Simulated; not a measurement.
# Cu (Copper): a jump of Zn, part 2 of 2

How high is the barrier in Cu (Copper) when Zn trades places with a neighbouring Cu vacancy? Supercell of 27 sites; relaxed ends, then a climbing-image band.

DFT PBE, scalar-relativistic, plane waves, PAW.

### 6 Nudged elastic band, a jump of 2.42 Å

The two ends are the relaxed cells above.

The input, input.yaml:

```yaml
crystal:
  lattice:
    - [-5.444622383, -5.444622383, 0.0]
    - [0.0, -5.444622383, 5.444622383]
    - [-5.444622383, 0.0, 5.444622383]
  atoms:
    - { symbol: Zn, position: [0.6572540667, 0.0, 0.0] }
    - { symbol: Cu, position: [0.0048072117, 0.0, 0.0] }
    - { symbol: Cu, position: [0.6668639468, 0.333590903, -3.61901e-05] }
    - { symbol: Cu, position: [0.3308930183, 0.3335254235, 0.0008885391] }
    - { symbol: Cu, position: [0.0037705294, 0.3297509272, 0.0001808564] }
    - { symbol: Cu, position: [0.6653069808, 0.6664745765, -0.0008885391] }
    - { symbol: Cu, position: [0.333702313, 0.6702490728, -0.0001808564] }
    - { symbol: Cu, position: [0.0004186597, 0.666409097, 3.61901e-05] }
    - { symbol: Cu, position: [0.6668639468, -3.61901e-05, 0.333590903] }
    - { symbol: Cu, position: [0.3308930183, 0.0008885391, 0.3335254235] }
    - { symbol: Cu, position: [0.0037705294, 0.0001808564, 0.3297509272] }
    - { symbol: Cu, position: [0.6672172503, 0.333038258, 0.333038258] }
    - { symbol: Cu, position: [0.3335211019, 0.3337855938, 0.3337855938] }
    - { symbol: Cu, position: [-0.0001704547, 0.333303042, 0.333303042] }
    - { symbol: Cu, position: [0.6657610701, 0.6664433879, 0.3335566121] }
    - { symbol: Cu, position: [0.3340688496, 0.6705246985, 0.3294753015] }
    - { symbol: Cu, position: [1.0008225351, 0.6674141182, 0.3325858818] }
    - { symbol: Cu, position: [0.6653069808, -0.0008885391, 0.6664745765] }
    - { symbol: Cu, position: [0.333702313, -0.0001808564, 0.6702490728] }
    - { symbol: Cu, position: [0.0004186597, 3.61901e-05, 0.666409097] }
    - { symbol: Cu, position: [0.6657610701, 0.3335566121, 0.6664433879] }
    - { symbol: Cu, position: [0.3340688496, 0.3294753015, 0.6705246985] }
    - { symbol: Cu, position: [1.0008225351, 0.3325858818, 0.6674141182] }
    - { symbol: Cu, position: [0.6664356293, 0.666696958, 0.666696958] }
    - { symbol: Cu, position: [0.3332937663, 0.666961742, 0.666961742] }
    - { symbol: Cu, position: [0.0010922895, 0.6662144062, 0.6662144062] }
basis:
  ecutwfc: 420
  xc_grid: 2
kpoints:
  mp_grid: { grid: [4, 4, 4], shift: [0.0, 0.0, 0.0] }
hamiltonian:
  xc: pbe
scf:
  occupations: { method: gaussian, width: 0.1 }
output:
  forces: true
neb:
  images: 5
  f_tol: 0.05
  max_iterations: 70
  order_check: false
  final_atoms:
    - { symbol: Zn, position: [0.3427460122, 0.0, 0.0] }
    - { symbol: Cu, position: [-0.0048072809, 0.0, 0.0] }
    - { symbol: Cu, position: [0.6662976592, 0.3297508884, 0.000180869] }
    - { symbol: Cu, position: [0.3346929384, 0.3335254832, 0.0008886592] }
    - { symbol: Cu, position: [-0.0004186058, 0.3335908559, -3.62038e-05] }
    - { symbol: Cu, position: [0.6691070809, 0.6664745168, -0.0008886592] }
    - { symbol: Cu, position: [0.3331360462, 0.6664091441, 3.62038e-05] }
    - { symbol: Cu, position: [-0.0037705834, 0.6702491116, -0.000180869] }
    - { symbol: Cu, position: [0.6662976592, 0.000180869, 0.3297508884] }
    - { symbol: Cu, position: [0.3346929384, 0.0008886592, 0.3335254832] }
    - { symbol: Cu, position: [-0.0004186058, -3.62038e-05, 0.3335908559] }
    - { symbol: Cu, position: [0.6667062662, 0.3330382393, 0.3330382393] }
    - { symbol: Cu, position: [0.3335643444, 0.3333031157, 0.3333031157] }
    - { symbol: Cu, position: [-0.0010923984, 0.3337856658, 0.3337856658] }
    - { symbol: Cu, position: [0.6659310833, 0.6705248006, 0.3294751994] }
    - { symbol: Cu, position: [0.3342389886, 0.6664434273, 0.3335565727] }
    - { symbol: Cu, position: [0.9991774605, 0.6674141438, 0.3325858562] }
    - { symbol: Cu, position: [0.6691070809, -0.0008886592, 0.6664745168] }
    - { symbol: Cu, position: [0.3331360462, 3.62038e-05, 0.6664091441] }
    - { symbol: Cu, position: [-0.0037705834, -0.000180869, 0.6702491116] }
    - { symbol: Cu, position: [0.6659310833, 0.3294751994, 0.6705248006] }
    - { symbol: Cu, position: [0.3342389886, 0.3335565727, 0.6664434273] }
    - { symbol: Cu, position: [0.9991774605, 0.3325858562, 0.6674141438] }
    - { symbol: Cu, position: [0.6664789333, 0.6662143342, 0.6662143342] }
    - { symbol: Cu, position: [0.3327827448, 0.6669617607, 0.6669617607] }
    - { symbol: Cu, position: [0.0001705758, 0.6666968843, 0.6666968843] }
```

Run with:

```bash
> dft run input.yaml --threads 4 --pin off --max-ram 10240MiB --backend cpu --events-out ev --progress --plain --runs-dir out
```

Output, shortened:

```text
Warning: neb: disabling space-group detection — the band's intermediate images generally break the endpoint symmetry, so no spatial operation reduces the k-mesh or symmetrises the density, except that a semilocal band can use its path's symmetry ahead of convergence; time reversal is [...]
Warning: RAYON_NUM_THREADS=4 ignored (pool sized by the plan → 4); use --threads N
[...]
Pseudopotentials: kind: paw
Pseudopotential: Zn, paw, valence charge 12, recommended cutoff 420 eV (normal), Zn.paw
Pseudopotential: Cu, paw, valence charge 19, recommended cutoff 420 eV (normal), Cu.paw
Functional definition: PBE
[...]
NEB image 0
Crystal: 26 atoms, lattice volume = 322.800 Å³
Basis set: ecut = 420 eV, 6303 PW (Γ), exchange–correlation on 108×108×108 points (8 copies of the dense FFT grid, shifted against one another)
Bands: 293, of which v1, the nominal top of the filled ones, is band 244 counted from 1 (243 counted from 0)
Symmetry: 1 space group operations
k-points: 36 of 64 (time reversal used)
[...]
SCF iter   1: F=—  HF=-168947.610510 eV  |F-HF|=—  |Δ(HF+E_count)|=         —  Δρ=1.48e-3  dr2=1.24e-2  ethr=1.77e-3  ⟨swp⟩=5.1  Hψ=36248  notcnv=0  defer=843
[...]
NSCF: frozen V_eff on 36 k-points
NEB image 6
[...]
NSCF: frozen V_eff on 36 k-points
NEB end point (image 0): max|allowed force component| = 1.627e-3 eV/Å (the criterion of neb.relax_end_points is 1.000e-2)
NEB end point (image 6): max|allowed force component| = 1.626e-3 eV/Å (the criterion of neb.relax_end_points is 1.000e-2)
NEB image 1
[...]
NEB image 2
[...]
NEB image 3
[...]
SCF iter   3: F=—  HF=-168946.643635 eV  |F-HF|=—  |Δ(HF+E_count)|=   1.32e-4  Δρ=3.95e-4  dr2=8.25e-4  ethr=6.05e-7  ⟨swp⟩=2.0  Hψ=14201  notcnv=0  defer=1066
```

### 7 More of the same log: climbing-image band for the jump of Zn by 2.42 Å

Output, continued, shortened:

```text
SCF iter   4: F=—  HF=-168946.643485 eV  |F-HF|=—  |Δ(HF+E_count)|=   1.50e-4  Δρ=1.52e-4  dr2=1.37e-4  ethr=1.69e-7  ⟨swp⟩=2.0  Hψ=14241  notcnv=0  defer=1066
[...]
NEB image 4
[...]
NEB image 5
[...]
SCF iter   8: F=-168947.359834 eV  HF=-168947.359834 eV  |F-HF|=1.11e-8  |Δ(HF+E_count)|=   8.35e-8  Δρ=3.98e-6  dr2=4.22e-8  ethr=2.05e-11  ⟨swp⟩=3.6  Hψ=40545  notcnv=0
[...]
NEB iter   1: max|band force component| = 1.229e0 eV/Å  barrier→ = 0.9673 eV  barrier← = 0.9673 eV  Δτ_max = 0.0540 Å  (59 SCF iters)
[...]
NEB iter   3: max|band force component| = 1.488e-1 eV/Å  barrier→ = 0.4862 eV  barrier← = 0.4862 eV  CI = image 3  Δτ_max = 0.0229 Å  (48 SCF iters)
[...]
NEB iter   4: max|band force component| = 1.597e-2 eV/Å  barrier→ = 0.4769 eV  barrier← = 0.4769 eV  CI = image 3  Δτ_max = 0.0000 Å  (38 SCF iters)
SCF converged after 8 iterations
Free energy (F): -168947.133639 eV
[...]
    - { symbol: Cu, position: [0.33920519684364553, 0.6743180881912221, 0.32568191106109834] }
    - { symbol: Cu, position: [1.000000002949598, 0.6690143114430707, 0.3309856841035155] }
    - { symbol: Cu, position: [0.6824173682175805, -0.01007989945329757, 0.6452451622284668] }
    - { symbol: Cu, position: [0.33429374714677246, 0.0006845478500986935, 0.6757623244837498] }
    - { symbol: Cu, position: [-0.01074061485523109, 0.0006845452542716957, 0.6757623197889808] }
    - { symbol: Cu, position: [0.6607948035918869, 0.3256819116212879, 0.6743180891603393] }
    - { symbol: Cu, position: [0.3392051960143038, 0.32568191137751495, 0.6743180881912625] }
    - { symbol: Cu, position: [1.0000000025680928, 0.33098568357805574, 0.669014312062709] }
    - { symbol: Cu, position: [0.6668175008701756, 0.6611826798904942, 0.6611826792422085] }
    - { symbol: Cu, position: [0.3302554358759958, 0.6697445623869196, 0.6697445631240073] }
    - { symbol: Cu, position: [0.010817142437271832, 0.6611826763824014, 0.6611826748827181] }
```

Wall time 40 min (4 threads of Intel Xeon Platinum 8259CL at 2.50GHz (Skylake/Cascade Lake), shared host); peak memory 9.6 GiB.

### 8 What the band shows

Images 0 and 6 are the ends. Energies count from image 0; the path length is the program's own measure over all atoms.

```tsv
image	path (Å)	energy (eV)	Zn1 x y z (Å)	band force (eV/Å)
0	0.000	0.0000	-3.58 -3.58 0.00	-
1	0.433	0.1196	-3.33 -3.33 0.00	0.009
2	0.865	0.3590	-3.03 -3.03 0.00	0.011
3*	1.298	0.4769	-2.72 -2.72 0.00	0.016
4	1.730	0.3590	-2.41 -2.41 0.00	0.011
5	2.163	0.1196	-2.12 -2.12 0.00	0.009
6	2.596	0.0000	-1.87 -1.87 0.00	-
```

The star marks the climbing image.

image, energy (eV) and a bar:
```
        0      0.000 
        1      0.120 ########
        2      0.359 #######################
        3      0.477 ##############################
        4      0.359 #######################
        5      0.120 ########
        6      0.000
```

The top of the band by iteration:

```tsv
iteration	highest image above image 0 (eV)	largest band force (eV/Å)
1	0.9673	1.229
2	0.7007	0.749
3	0.4862	0.149
4	0.4769	0.016
```

The band as a trajectory file:

```xyz
26
Lattice="-5.445 -5.445 0.000 0.000 -5.445 5.445 -5.445 0.000 5.445" Properties=species:S:1:pos:R:3 pbc="T T T" image=0 dE=0.0000
Zn   -3.579   -3.579    0.000
Cu   -0.026   -0.026    0.000
Cu   -3.631   -5.447    1.816
Cu   -1.806   -3.618    1.821
Cu   -0.022   -1.816    1.796
Cu   -3.618   -7.251    3.624
Cu   -1.816   -5.466    3.648
Cu   -0.002   -3.631    3.629
Cu   -5.447   -3.631    1.816
Cu   -3.618   -1.806    1.821
Cu   -1.816   -0.022    1.796
Cu   -5.446   -5.446    3.627
Cu   -3.633   -3.633    3.635
Cu   -1.814   -1.814    3.629
Cu   -5.441   -7.253    5.445
Cu   -3.613   -5.470    5.445
Cu   -7.260   -9.083    5.445
Cu   -7.251   -3.618    3.624
Cu   -5.466   -1.816    3.648
Cu   -3.631   -0.002    3.629
Cu   -7.253   -5.441    5.445
Cu   -5.470   -3.613    5.445
Cu   -9.083   -7.260    5.445
Cu   -7.258   -7.258    7.260
Cu   -5.446   -5.446    7.263
Cu   -3.633   -3.633    7.255
26
Lattice="-5.445 -5.445 0.000 0.000 -5.445 5.445 -5.445 0.000 5.445" Properties=species:S:1:pos:R:3 pbc="T T T" image=1 dE=0.1196
Zn   -3.326   -3.326    0.000
Cu   -0.009   -0.009    0.000
Cu   -3.620   -5.408    1.773
Cu   -1.784   -3.629    1.915
Cu   -0.038   -1.818    1.779
Cu   -3.629   -7.229    3.530
Cu   -1.818   -5.482    3.666
Cu    0.037   -3.620    3.671
Cu   -5.408   -3.620    1.773
Cu   -3.629   -1.784    1.915
Cu   -1.818   -0.038    1.779
Cu   -5.446   -5.446    3.602
Cu   -3.653   -3.653    3.666
Cu   -1.803   -1.803    3.666
Cu   -5.416   -7.251    5.445
Cu   -3.620   -5.508    5.445
Cu   -7.262   -9.093    5.445
Cu   -7.229   -3.629    3.530
Cu   -5.482   -1.818    3.666
Cu   -3.620    0.037    3.671
Cu   -7.251   -5.416    5.445
Cu   -5.508   -3.620    5.445
Cu   -9.093   -7.262    5.445
Cu   -7.248   -7.248    7.224
Cu   -5.446   -5.446    7.287
Cu   -3.653   -3.653    7.223
26
Lattice="-5.445 -5.445 0.000 0.000 -5.445 5.445 -5.445 0.000 5.445" Properties=species:S:1:pos:R:3 pbc="T T T" image=2 dE=0.3590
Zn   -3.030   -3.030    0.000
Cu   -0.008   -0.008    0.000
Cu   -3.619   -5.392    1.760
Cu   -1.777   -3.645    1.967
Cu   -0.048   -1.822    1.769
Cu   -3.645   -7.222    3.477
Cu   -1.822   -5.493    3.676
Cu    0.053   -3.619    3.685
Cu   -5.392   -3.619    1.760
Cu   -3.645   -1.777    1.967
Cu   -1.822   -0.048    1.769
Cu   -5.446   -5.446    3.597
Cu   -3.660   -3.660    3.682
Cu   -1.793   -1.793    3.684
Cu   -5.392   -7.261    5.445
Cu   -3.619   -5.522    5.445
Cu   -7.255   -9.093    5.445
Cu   -7.222   -3.645    3.477
Cu   -5.493   -1.822    3.676
Cu   -3.619    0.053    3.685
Cu   -7.261   -5.392    5.445
Cu   -5.522   -3.619    5.445
Cu   -9.093   -7.255    5.445
Cu   -7.238   -7.238    7.206
Cu   -5.446   -5.446    7.293
Cu   -3.660   -3.660    7.207
26
Lattice="-5.445 -5.445 0.000 0.000 -5.445 5.445 -5.445 0.000 5.445" Properties=species:S:1:pos:R:3 pbc="T T T" image=3 dE=0.4769
Zn   -2.722   -2.722    0.000
Cu    0.000    0.000    0.000
Cu   -3.621   -5.390    1.762
Cu   -1.784   -3.661    1.986
Cu   -0.055   -1.824    1.762
Cu   -3.661   -7.229    3.458
Cu   -1.824   -5.499    3.683
Cu    0.055   -3.621    3.683
Cu   -5.390   -3.621    1.762
Cu   -3.661   -1.784    1.986
Cu   -1.824   -0.055    1.762
Cu   -5.445   -5.445    3.596
Cu   -3.659   -3.659    3.689
Cu   -1.786   -1.786    3.689
Cu   -5.371   -7.269    5.445
Cu   -3.620   -5.518    5.445
Cu   -7.247   -9.087    5.445
Cu   -7.229   -3.661    3.458
Cu   -5.499   -1.824    3.683
Cu   -3.621    0.055    3.683
Cu   -7.269   -5.371    5.445
Cu   -5.518   -3.620    5.445
Cu   -9.087   -7.247    5.445
Cu   -7.230   -7.230    7.200
Cu   -5.445   -5.445    7.293
Cu   -3.659   -3.659    7.200
26
Lattice="-5.445 -5.445 0.000 0.000 -5.445 5.445 -5.445 0.000 5.445" Properties=species:S:1:pos:R:3 pbc="T T T" image=4 dE=0.3590
Zn   -2.415   -2.415    0.000
Cu    0.008    0.008    0.000
Cu   -3.623   -5.396    1.769
Cu   -1.800   -3.668    1.967
Cu   -0.053   -1.825    1.760
Cu   -3.668   -7.244    3.477
Cu   -1.825   -5.498    3.685
Cu    0.048   -3.623    3.676
Cu   -5.396   -3.623    1.769
Cu   -3.668   -1.800    1.967
Cu   -1.825   -0.053    1.760
Cu   -5.443   -5.443    3.597
Cu   -3.651   -3.651    3.684
Cu   -1.785   -1.785    3.682
Cu   -5.367   -7.270    5.445
Cu   -3.628   -5.498    5.445
Cu   -7.241   -9.079    5.445
Cu   -7.244   -3.668    3.477
Cu   -5.498   -1.825    3.685
Cu   -3.623    0.048    3.676
Cu   -7.270   -5.367    5.445
Cu   -5.498   -3.628    5.445
Cu   -9.079   -7.241    5.445
Cu   -7.229   -7.229    7.207
Cu   -5.443   -5.443    7.293
Cu   -3.651   -3.651    7.206
26
Lattice="-5.445 -5.445 0.000 0.000 -5.445 5.445 -5.445 0.000 5.445" Properties=species:S:1:pos:R:3 pbc="T T T" image=5 dE=0.1196
Zn   -2.118   -2.118    0.000
Cu    0.009    0.009    0.000
Cu   -3.626   -5.407    1.779
Cu   -1.816   -3.660    1.915
Cu   -0.037   -1.824    1.773
Cu   -3.660   -7.260    3.530
Cu   -1.824   -5.482    3.671
Cu    0.038   -3.626    3.666
Cu   -5.407   -3.626    1.779
Cu   -3.660   -1.816    1.915
Cu   -1.824   -0.037    1.773
Cu   -5.443   -5.443    3.602
Cu   -3.641   -3.641    3.666
Cu   -1.791   -1.791    3.666
Cu   -5.381   -7.269    5.445
Cu   -3.638   -5.473    5.445
Cu   -7.241   -9.072    5.445
Cu   -7.260   -3.660    3.530
Cu   -5.482   -1.824    3.671
Cu   -3.626    0.038    3.666
Cu   -7.269   -5.381    5.445
Cu   -5.473   -3.638    5.445
Cu   -9.072   -7.241    5.445
Cu   -7.236   -7.236    7.223
Cu   -5.443   -5.443    7.287
Cu   -3.641   -3.641    7.224
26
Lattice="-5.445 -5.445 0.000 0.000 -5.445 5.445 -5.445 0.000 5.445" Properties=species:S:1:pos:R:3 pbc="T T T" image=6 dE=0.0000
Zn   -1.866   -1.866    0.000
Cu    0.026    0.026    0.000
Cu   -3.629   -5.423    1.796
Cu   -1.827   -3.638    1.821
Cu    0.002   -1.814    1.816
Cu   -3.638   -7.272    3.624
Cu   -1.814   -5.442    3.629
Cu    0.022   -3.629    3.648
Cu   -5.423   -3.629    1.796
Cu   -3.638   -1.827    1.821
Cu   -1.814    0.002    1.816
Cu   -5.443   -5.443    3.627
Cu   -3.631   -3.631    3.629
Cu   -1.811   -1.811    3.635
Cu   -5.420   -7.276    5.445
Cu   -3.636   -5.448    5.445
Cu   -7.251   -9.074    5.445
Cu   -7.272   -3.638    3.624
Cu   -5.442   -1.814    3.629
Cu   -3.629    0.022    3.648
Cu   -7.276   -5.420    5.445
Cu   -5.448   -3.636    5.445
Cu   -9.074   -7.251    5.445
Cu   -7.256   -7.256    7.255
Cu   -5.443   -5.443    7.263
Cu   -3.631   -3.631    7.260
```

### 9 What came out

What follows sums up all 2 parts.

```
                                 quantity                                                                                           value
                         barrier forwards                                                                                        0.477 eV
                        barrier backwards                                                                                        0.477 eV
             second end relative to first                                                                                        0.000 eV
                            highest image                                                                           3 of 0 to 6, climbing
                          band iterations                                                                                               4
neighbours of Zn at the start; at the top  4 Cu at 2.54 Å, 2 Cu at 2.57 Å, 4 Cu at 2.61 Å, 1 Cu at 2.68 Å; 4 Cu at 2.39 Å, 4 Cu at 2.80 Å
```

The barrier from the first end is 0.48 eV, 18 times kT at 300 K; with a typical attempt rate of 10^13 per second that is roughly 10^5 events a second. The two ends lie within 1 meV of each other. The input switches the test of curvatures off, so the top was not shown to be a first-order saddle. The top still moved by 9 meV in the last iteration, which bounds the digits to trust. In a cell of 27 sites the barrier is good to about a tenth of an eV.
